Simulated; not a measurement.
A 4-atom cell of NaCoO2 (R-3m) from a materials database, relaxed with r2SCAN, was run in a PAW code under altered settings. All numbers are computed, without spin polarisation but where a row says otherwise.

```
Na Co O
1.0
     1.44075    0.83182    5.16018
    -1.44075    0.83182    5.16018
     0.00000   -1.66364    5.16018
Na Co O
1 1 2
Cartesian
  0.0000 0.0000 0.0000
  0.0000 0.0000 7.7403
  0.0000 0.0000 3.5634
  0.0000 0.0000 11.9172
```

The base run's other keys:
```yaml
kpoints:
  mp_grid: { grid: [8, 8, 8] }
hamiltonian:
  xc: pbesol
scf:
  occupations: { method: fixed }
  n_extra_bands: 5
```

It takes 7 iterations with 701 plane waves at 420 eV and 65 k points, and leaves a mean stress of -1.23 GPa. The gap over this mesh is 0.878 eV. It ran on 4 threads of Arm Neoverse N1 (shared host).

Outcomes, with energy and stress as changes against the base:
```
                                    setting            outcome  ΔF (meV/atom)  Δ mean stress (GPa)  gap on the mesh (eV)  iterations  wall time
     kpoints.mp_grid.shift: [0.5, 0.5, 0.5]          converged            0.0                 0.00                 0.890           7      1.7 s
         kpoints.mp_grid.shift: [0, 0, 0.5]  converged, warned            0.0                 0.00                 0.903           7      3.4 s
            kpoints.mp_grid.grid: [2, 2, 2]          converged            -83                -2.63                 1.543           7     0.58 s
           scf.mixing.preconditioner: resta          converged            0.0                 0.00                 0.878           9        2 s
     scf.occupations: methfessel_paxton 0.2          converged            0.0                 0.00                 0.878           7      1.7 s
                scf.eigensolver.kind: dense            cut off              –                    –                     –           6       60 s
                       scf.n_extra_bands: 0          converged            0.0                 0.00                 0.878           7      1.6 s
    scf.occupations: methfessel_paxton 0.05          converged            0.0                 0.00                 0.878           7      1.8 s
hamiltonian.xc: r2scan (cutoff then 500 eV)          converged              –                +1.23                 1.797           8      3.9 s
               hamiltonian.dispersion: d3bj          converged           -209                -3.67                 0.878           7      1.8 s
                         basis.ecutwfc: 900          converged           -4.8                -0.01                 0.879           7      4.5 s
                    scf.occupations: cold 4          converged           +241                +1.74                     –           8      1.8 s
                       scf.mixing.beta: 1.9            refused              –                    –                     –           –     0.03 s
```
A dash marks a value that wasn't obtained or can't be compared. «Cut off» means the job's short time limit, which needn't be the setting's fault. Stress is positive in compression. Its mean hides that meshes of lower symmetry stress the axes unequally. The base took 1.8 s.

- kpoints.mp_grid.shift: [0, 0, 0.5]. The free energy moves by 0.0 meV an atom, the mean stress by 0.00 GPa and the gap on the mesh by +0.025 eV (to 0.903). The mesh breaks the crystal's symmetry, so the stress, and any force that symmetry no longer fixes, lose it too. Warned: symmetry narrowed by mesh.
- kpoints.mp_grid.grid: [2, 2, 2]. The free energy moves by -83 meV an atom, the mean stress by -2.63 GPa (single components by up to 7.1) and the gap on the mesh by +0.665 eV (to 1.543). The gap changes mostly because other points are sampled; a mesh that misses a band edge overestimates it. The mesh is too coarse.
- scf.eigensolver.kind: dense. The run had no result when its short time limit came, after 6 iterations (the base needs 7). Error: SIGTERM received: cancelled by the caller after 6 completed SCF iterations
- hamiltonian.xc: r2scan. The cutoff follows the functional, from 420 to 500 eV. The mean stress moves by +1.23 GPa (single components by up to 2.7) and the gap on the mesh by +0.919 eV (to 1.797). It's another functional on the same cell, so totals aren't comparable.
- hamiltonian.dispersion: d3bj. The free energy moves by -209 meV an atom, the mean stress by -3.67 GPa and the gap on the mesh by 0.000 eV (to 0.878). A pairwise correction adds to energy, forces and stress after the SCF and leaves the bands alone.
- scf.occupations: cold 4. The free energy moves by +241 meV an atom, the mean stress by +1.74 GPa (single components by up to 4.6) and the gap on the mesh by +0.173 eV (to 1.051). The term −TS is +312 meV an atom, of a sign that arises since this scheme's broadening is partly negative. A width of 4 eV moves electrons across a gap of 0.88 eV: this is no longer the ground state.
- scf.mixing.beta: 1.9. The input is refused before any iteration. Error: invalid value for `scf.mixing.beta`: must be finite and in (0, 1]; got 1.9

Within 1 meV an atom, 0.1 GPa and 0.005 eV of the base stay: scf.mixing.preconditioner: resta; scf.occupations: methfessel_paxton 0.2; scf.n_extra_bands: 0; scf.occupations: methfessel_paxton 0.05.
